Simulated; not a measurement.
The cell is COD entry 1522695, as deposited and not checked against the literature; nothing was relaxed.

A run of the program printed the following.

```
Gd: projections on atomic orbitals take those of the free atom 1s2 2s2 2p6 3s2 3p6 3d10 4s2 4p6 4d10 4f7 5s2 5p6 5d1 6s2, of charge +0.00 (hamiltonian.pseudopotentials.projection_atoms)
Pd: projections on atomic orbitals take those of the free atom 1s2 2s2 2p6 3s2 3p6 3d10 4s2 4p6 4d10, of charge +0.00 (hamiltonian.pseudopotentials.projection_atoms)
LAPW: plane waves up to 8.090 Å⁻¹, error target 1.0e-3 eV per atom; small_component_spin mean_spin; Pd in spheres of 1.417 Å, 28 of its electrons in bands, Dirac shells []; Gd in spheres of 1.484 Å, 34 of its electrons in bands, Dirac shells []
Engine: dft
Pseudopotentials: kind: all_electron
Pseudopotential: Gd, LAPW, valence charge 34, Koelling and Harmon's equation, gaussian nucleus
Pseudopotential: Pd, LAPW, valence charge 28, Koelling and Harmon's equation, gaussian nucleus
Functional definition: PBE
  parameter kappa = 0.804
  parameter beta = 0.06672455060314922
  exchange = pbe_x(kappa = kappa, mu = beta*pi^2/3)
  correlation = pbe_c(beta = beta)
Crystal: 4 atoms, lattice volume = 89.629 Å³
Basis set: ecut = 249.350871089286 eV, 815 PW (Γ), FFT grids on a1+a2, a2, a3, exchange–correlation at level 2
Bands: 83, of which v1, the nominal top of the filled ones, is band 62 counted from 1 (61 counted from 0)
Symmetry: 8 space group operations
Space group: Cmcm (ITA 63), of the structure as read, at distance tolerance 4.5e-5 Å
Magnetic group: BNS 63.457 (UNI 555), of the structure as read, at distance tolerance 4.5e-5 Å
k-points: 100 of 567
Non-local potential: Gd, projectors of the file, none
Non-local potential: Pd, projectors of the file, none
Initial density: superposition of atomic densities (chi_scale 0.1, normalization cell, long waves kept (reshape's long-wave potential 0.00 eV rms))
Starting moments: Σ|m| = 14 μB on 2 of 4 sites
Initial wavefunctions: plane waves of lowest kinetic energy (no species holds an atomic orbital)
Functional: x = pbe(κ = 0.804, μ = 0.2195149727645171), c = pbe(β = 0.06672455060314922)
iter 1 solved again at ethr=1.37e-2 eV; its pass at ethr=1.00e-1 eV (dr2=1.69e1 eV) is discarded
SCF iter   1: F=—  HF=-888009.705588 eV  |F-HF|=—  |Δ(HF+E_count)|=         —  Δρ=4.73e-2 (↑4.73e-2 ↓4.46e-2)  dr2=1.69e1  dr2_m=2.97e-3  M=14.208 μB ∫|m|=14.328 μB  β_m=0.30  ethr=1.37e-2  ⟨swp⟩=2.0  Hψ=95988  notcnv=0
Mixer restart at iter 1: flushing history
preconditioner: auto → Kerker (q_TF=auto, 2.880 Å⁻¹)  [metal: Δε(μ)=0.008 eV  Ē_g=10.729 eV  σ=0.050 eV  W_gap=0.04  n_scr=40 (ndim 8)  ℏωp=28.3 eV  f_vac=0.002  D(μ)=4.09/eV (n_scr^D=40)]
spin=Collinear: Kerker preconditioning applied to the charge; magnetization (m = ρ↑ − ρ↓) channel mixes plain (no charge-response kernel on spin).
SCF iter   2: F=—  HF=-888005.837772 eV  |F-HF|=—  |Δ(HF+E_count)|=    3.87e0  Δρ=1.66e-2 (↑1.54e-2 ↓1.66e-2)  dr2=2.28e0  dr2_m=4.09e-3  M=14.435 μB ∫|m|=14.445 μB  β_m=0.25  ethr=1.37e-2  ⟨swp⟩=2.1  Hψ=46614  notcnv=0
SCF iter   3: F=—  HF=-888003.443781 eV  |F-HF|=—  |Δ(HF+E_count)|=    2.39e0  Δρ=7.04e-3 (↑5.71e-3 ↓7.04e-3)  dr2=2.56e-1  dr2_m=3.03e-3  M=14.424 μB ∫|m|=14.451 μB  β_m=0.63  ethr=1.83e-3  ⟨swp⟩=2.0  Hψ=49800  notcnv=0
SCF iter   4: F=—  HF=-888003.313640 eV  |F-HF|=—  |Δ(HF+E_count)|=         —  Δρ=2.97e-3 (↑2.97e-3 ↓2.84e-3)  dr2=2.62e-2  dr2_m=2.67e-4  M=14.434 μB ∫|m|=14.477 μB  β_m=0.64  ethr=2.06e-4  ⟨swp⟩=2.0  Hψ=51713  notcnv=0
the basis was enlarged: its passes take 853.8 KiB over the memory plan, 2 of 2 planned eigensolver slots
SCF iter   5: F=—  HF=-888003.355566 eV  |F-HF|=—  |Δ(HF+E_count)|=   4.19e-2  Δρ=2.10e-3 (↑2.10e-3 ↓2.01e-3)  dr2=1.67e-2  dr2_m=6.09e-5  M=14.441 μB ∫|m|=14.487 μB  β_m=0.68  ethr=2.11e-5  ⟨swp⟩=2.0  Hψ=47733  notcnv=0
SCF iter   6: F=—  HF=-888003.358141 eV  |F-HF|=—  |Δ(HF+E_count)|=   2.58e-3  Δρ=1.32e-3 (↑1.26e-3 ↓1.32e-3)  dr2=6.88e-3  dr2_m=4.65e-5  M=14.433 μB ∫|m|=14.478 μB  β_m=0.75  ethr=1.34e-5  ⟨swp⟩=2.0  Hψ=47745  notcnv=0
SCF iter   7: F=—  HF=-888003.371221 eV  |F-HF|=—  |Δ(HF+E_count)|=   1.31e-2  Δρ=4.93e-4 (↑4.93e-4 ↓4.20e-4)  dr2=1.75e-3  dr2_m=6.80e-6  M=14.425 μB ∫|m|=14.466 μB  β_m=0.86  ethr=5.55e-6  ⟨swp⟩=2.9  Hψ=48265  notcnv=0
SCF iter   8: F=—  HF=-888003.370641 eV  |F-HF|=—  |Δ(HF+E_count)|=   5.80e-4  Δρ=2.20e-4 (↑2.20e-4 ↓1.78e-4)  dr2=3.10e-4  dr2_m=2.12e-6  M=14.414 μB ∫|m|=14.454 μB  β_m=0.92  ethr=1.41e-6  ⟨swp⟩=2.1  Hψ=47821  notcnv=0
iter 9 solved again at ethr=1.47e-8 eV; its pass at ethr=2.50e-7 eV (dr2=1.83e-5 eV) is discarded
SCF iter   9: F=—  HF=-888003.370473 eV  |F-HF|=—  |Δ(HF+E_count)|=   1.68e-4  Δρ=5.77e-5 (↑4.20e-5 ↓5.77e-5)  dr2=1.81e-5  dr2_m=4.55e-7  M=14.408 μB ∫|m|=14.447 μB  β_m=0.86  ethr=1.47e-8  ⟨swp⟩=2.0  Hψ=80458  notcnv=0
SCF iter  10: F=—  HF=-888003.370476 eV  |F-HF|=—  |Δ(HF+E_count)|=   2.80e-6  Δρ=3.14e-5 (↑2.54e-5 ↓3.14e-5)  dr2=5.86e-6  dr2_m=7.30e-8  M=14.406 μB ∫|m|=14.445 μB  β_m=0.93  ethr=1.46e-8  ⟨swp⟩=2.0  Hψ=47817  notcnv=0
SCF iter  11: F=—  HF=-888003.370476 eV  |F-HF|=—  |Δ(HF+E_count)|=   2.35e-7  Δρ=1.60e-5 (↑1.60e-5 ↓1.41e-5)  dr2=2.16e-6  dr2_m=9.30e-9  M=14.406 μB ∫|m|=14.444 μB  β_m=0.93  ethr=4.72e-9  ⟨swp⟩=2.0  Hψ=47819  notcnv=0
SCF iter  12: F=—  HF=-888003.370475 eV  |F-HF|=—  |Δ(HF+E_count)|=   6.58e-7  Δρ=5.97e-6 (↑5.81e-6 ↓5.97e-6)  dr2=2.85e-7  dr2_m=4.72e-10  M=14.406 μB ∫|m|=14.444 μB  β_m=0.91  ethr=1.75e-9  ⟨swp⟩=2.0  Hψ=47818  notcnv=0
SCF iter  13: F=-888003.370475 eV  HF=-888003.370475 eV  |F-HF|=1.05e-7  |Δ(HF+E_count)|=   9.66e-9  Δρ=2.89e-6 (↑2.67e-6 ↓2.89e-6)  dr2=8.24e-8  dr2_m=2.78e-11  M=14.406 μB ∫|m|=14.444 μB  ethr=2.30e-10  ⟨swp⟩=2.0  Hψ=47818  notcnv=0
SCF 1 converged in 13 iterations: F = -888003.370475 eV  dr2 = 8.24e-8
NSCF: frozen V_eff on 65 k-points
SCF converged after 13 iterations
Magnetization: 14.4056 μB (69.2028 up, 54.7972 down)
Absolute magnetization: 14.4440 μB (∫|ρ↑−ρ↓|)
Spin contamination: 0.0310 ħ² per cell (⟨S²⟩ above its minimum at these occupations)
Per-site moments (μB) at R_I (Å): [(7.038884423305404, 1.4837676648166873), (7.038884423305404, 1.4837676648166873), (0.01583111080685029, 1.4174822919513193), (0.01583111080685029, 1.4174822919513193)]
Free energy (F): -888003.370475 eV
Harris-Foulkes:  -888003.370475 eV  (|F-HF|=1.05e-7)
Internal energy: -888003.341467 eV  (E = F + TS)
E sigma→0 (E₀):  -888003.355971 eV
Entropy (-TS):   -0.029008 eV (-7.252 meV/atom)
Fermi energy:    17.990167 eV
--- Per-component energies (eV) ---
  E_band       = -11824.628902
  E_kinetic    = 953347.791452
  E_xc         = -21457.359564
  E_electrostatic = -1819893.773355  (all electrons and nuclei)
  E_smearing   = -0.029008  (= −TS)
  E_closure    = 0.000000  (closes the sum)
  E_atoms      = -887964.281795  (free atoms, spherical and without spin; not in F)
  Σ components = -888003.370475   (vs F -888003.370475, Δ=0.00e0)
  Basis errors (estimates in eV, not in F): energy 3.2e-4 per atom: plane waves 2.6e-4 (1.4e-4 summed), levels above the bands 4.9e-83, relativity 1.8e-7, radial functions 5.1e-5, core shells 1.0e-6; eigenvalues (radial functions only) 6.4e-7; not estimated: angular momenta, meshes, grids; target (lapw.basis_error) 1.0e-3; muffin-tin radii Pd 1.417 Å, Gd 1.484 Å
--- Forces (eV/Å), atoms counted from 1 ---
  atom   1  Gd     0.00000000    -0.14188333     0.00000000
  atom   2  Gd     0.00000000     0.14188333     0.00000000
  atom   3  Pd     0.00000000    -0.04048286     0.00000000
  atom   4  Pd     0.00000000     0.04048286     0.00000000
  max |Σ_I F_I| component: 0.00e0 eV/Å
--- Stress (GPa, compression-positive) ---
        2.989738       0.000000       0.000000
        0.000000       3.358532       0.000000
        0.000000       0.000000       2.956889
  P = ⅓ Tr σ = 3.1017 GPa (31.017 kbar)
--- Band table (eV; the first three rows and the last of 200) ---
  k-point 0 ↑: bands = ["-307.0774", "-307.0774", "-307.0704", "-307.0704", "-307.0699", "-307.0699", "-307.0604", "-307.0604", "-307.0535", "-307.0535", "-253.8876", "-253.8876", "-253.8801", "-253.8801", "-253.8742", "-253.8742", "-125.4272", "-125.4272", "-125.4272", "-125.4272", "-125.4156", "-125.4156", "-125.3999", "-125.3999", "-125.3956", "-125.3956", "-66.7695", "-66.7604", "-32.5438", "-32.5360", "-32.5025", "-32.4732", "-32.4629", "-32.4614", "-27.1186", "-27.0796", "-4.7374", "-4.6350", "-4.4513", "-4.4024", "-4.3926", "-4.3810", "11.8412", "13.1236", "13.2513", "13.2887", "13.3201", "13.3500", "13.3505", "13.3732", "13.3927", "13.4040", "13.4094", "13.4374", "13.4405", "13.4429", "13.4438", "13.6179", "13.7115", "14.0099", "14.2407", "14.3772", "14.9354", "14.9899", "15.2243", "15.3478", "15.7663", "16.1548", "18.7463", "18.9203", "19.1650", "19.7902", "20.3028", "20.5020", "20.5972", "21.7612", "22.5960", "22.7428", "23.0358", "25.0297", "27.0531", "27.5678", "28.4487"]
  k-point 1 ↑: bands = ["-307.0774", "-307.0774", "-307.0704", "-307.0704", "-307.0699", "-307.0699", "-307.0604", "-307.0604", "-307.0535", "-307.0535", "-253.8876", "-253.8876", "-253.8801", "-253.8801", "-253.8742", "-253.8742", "-125.4272", "-125.4272", "-125.4272", "-125.4272", "-125.4156", "-125.4156", "-125.3999", "-125.3999", "-125.3956", "-125.3956", "-66.7691", "-66.7609", "-32.5444", "-32.5388", "-32.4983", "-32.4726", "-32.4641", "-32.4620", "-27.1161", "-27.0810", "-4.7209", "-4.6337", "-4.4490", "-4.4177", "-4.4147", "-4.3856", "12.0576", "13.1485", "13.2431", "13.2938", "13.3111", "13.3461", "13.3599", "13.3794", "13.3922", "13.4026", "13.4111", "13.4321", "13.4355", "13.4386", "13.4426", "13.5541", "13.7948", "14.0940", "14.4161", "14.4564", "14.7703", "15.1528", "15.2587", "15.3205", "15.5758", "16.2854", "18.4530", "18.8762", "19.1474", "19.6028", "19.9546", "20.2588", "20.4827", "22.2253", "22.4397", "22.7436", "22.9883", "25.2916", "26.8720", "26.9358", "28.5296"]
  k-point 2 ↑: bands = ["-307.0774", "-307.0774", "-307.0704", "-307.0704", "-307.0699", "-307.0699", "-307.0604", "-307.0604", "-307.0535", "-307.0535", "-253.8876", "-253.8876", "-253.8801", "-253.8801", "-253.8742", "-253.8742", "-125.4272", "-125.4272", "-125.4272", "-125.4272", "-125.4156", "-125.4156", "-125.3999", "-125.3999", "-125.3956", "-125.3956", "-66.7678", "-66.7622", "-32.5459", "-32.5436", "-32.4896", "-32.4710", "-32.4676", "-32.4636", "-27.1095", "-27.0853", "-4.6754", "-4.6251", "-4.4697", "-4.4607", "-4.4418", "-4.3980", "12.6519", "13.2149", "13.2406", "13.3019", "13.3069", "13.3089", "13.3713", "13.3771", "13.3902", "13.3953", "13.4115", "13.4117", "13.4353", "13.4410", "13.4552", "13.5656", "13.9736", "14.3041", "14.6429", "14.6576", "14.7101", "14.7865", "15.2764", "15.3818", "15.5350", "16.6489", "17.4532", "19.0301", "19.0896", "19.1205", "19.2780", "19.9931", "20.4830", "21.8723", "22.3760", "22.6571", "23.6273", "25.3925", "26.1691", "26.6447", "28.8777"]
  k-point 99 ↓: bands = ["-307.0774", "-307.0774", "-307.0712", "-307.0712", "-307.0697", "-307.0697", "-307.0592", "-307.0592", "-307.0561", "-307.0561", "-247.9267", "-247.9267", "-247.9236", "-247.9236", "-247.9148", "-247.9148", "-119.5182", "-119.5182", "-119.5150", "-119.5150", "-119.5109", "-119.5109", "-119.5060", "-119.5060", "-119.5045", "-119.5045", "-66.7706", "-66.7686", "-32.5544", "-32.5540", "-32.4866", "-32.4789", "-32.4729", "-32.4702", "-24.0007", "-23.9972", "-2.5827", "-2.5638", "-2.1527", "-2.1224", "-2.1182", "-2.1021", "14.0516", "14.1865", "14.3283", "14.3623", "14.4862", "14.5634", "14.8155", "15.0380", "15.1756", "15.1955", "15.3706", "15.7102", "17.2301", "17.6795", "18.5177", "18.5586", "18.5872", "18.5938", "18.6168", "18.6400", "18.6520", "18.6557", "18.6935", "18.7043", "18.7679", "18.7734", "18.7771", "18.8006", "20.1776", "20.4919", "21.0801", "21.2425", "21.6393", "21.7085", "22.7347", "23.1718", "23.8333", "24.3740", "29.0160", "29.4877", "29.5061"]
--- Löwdin populations: 4 sites ---
  site symbol       q [e]    m [muB]
     0     Gd     64.4446     7.2037
     1     Gd     64.4446     7.2037
     2     Pd     45.2635    -0.0085
     3     Pd     45.2635    -0.0085
  spilling = 0.002654 (of n_electrons = 220.000000)
```

The cell and starting positions:

```
CELL_PARAMETERS angstrom
1.86800 -5.27500 0.00000
1.86800 5.27500 0.00000
0.00000 0.00000 4.54800
ATOMIC_POSITIONS crystal
Gd 0.86000 0.14000 0.25000
Gd 0.14000 0.86000 0.75000
Pd 0.58500 0.41500 0.25000
Pd 0.41500 0.58500 0.75000
```

Parts of the input that the log doesn't repeat:

```yaml
  band_path:
    path:
      - [0.0, 0.0, 0.0]
      - [-0.5, 0.5, 0.0]
      - [-0.2813508142, 0.7186491858, 0.0]
      - [0.2813508142, 0.2813508142, 0.0]
      - [0.0, 0.0, 0.0]
      - [0.0, 0.0, 0.5]
      - [0.2813508142, 0.2813508142, 0.5]
      - [-0.2813508142, 0.7186491858, 0.5]
      - [-0.5, 0.5, 0.5]
    npoints: 8
output:
  forces: true
  stress: true
  eigenvalues: true
  populations: true
  dos: { projected: true, de: 0.2, e_range: [-14, 8] }
```

Task: Write the input that produced this log.

Result: 
```yaml
crystal:
  lattice:
    - [1.868, -5.275, 0.0]
    - [1.868, 5.275, 0.0]
    - [0.0, 0.0, 4.548]
  atoms:
    - { symbol: Gd, position: [0.86, 0.14, 0.25], spin: 7.0 }
    - { symbol: Gd, position: [0.14, 0.86, 0.75], spin: 7.0 }
    - { symbol: Pd, position: [0.585, 0.415, 0.25] }
    - { symbol: Pd, position: [0.415, 0.585, 0.75] }
magnetization:
  spin_polarized: true
kpoints:
  mp_grid: { grid: [9, 9, 7] }
  band_path:
    path:
      - [0.0, 0.0, 0.0]
      - [-0.5, 0.5, 0.0]
      - [-0.2813508142, 0.7186491858, 0.0]
      - [0.2813508142, 0.2813508142, 0.0]
      - [0.0, 0.0, 0.0]
      - [0.0, 0.0, 0.5]
      - [0.2813508142, 0.2813508142, 0.5]
      - [-0.2813508142, 0.7186491858, 0.5]
      - [-0.5, 0.5, 0.5]
    npoints: 8
scf:
  occupations: { method: fermi_dirac, width: 0.05 }
hamiltonian:
  xc: pbe
  pseudopotentials: { kind: all_electron, lapw: { basis_error: 0.001 } }
output:
  forces: true
  stress: true
  eigenvalues: true
  populations: true
  dos: { projected: true, de: 0.2, e_range: [-14, 8] }
```
This is the input that was run; digits and keys that the log doesn't show could differ in an equivalent one.

Time and hardware: the run behind this (4 atoms in its input) needed 5.9 min on one thread (processor not recorded). The program was a development build.
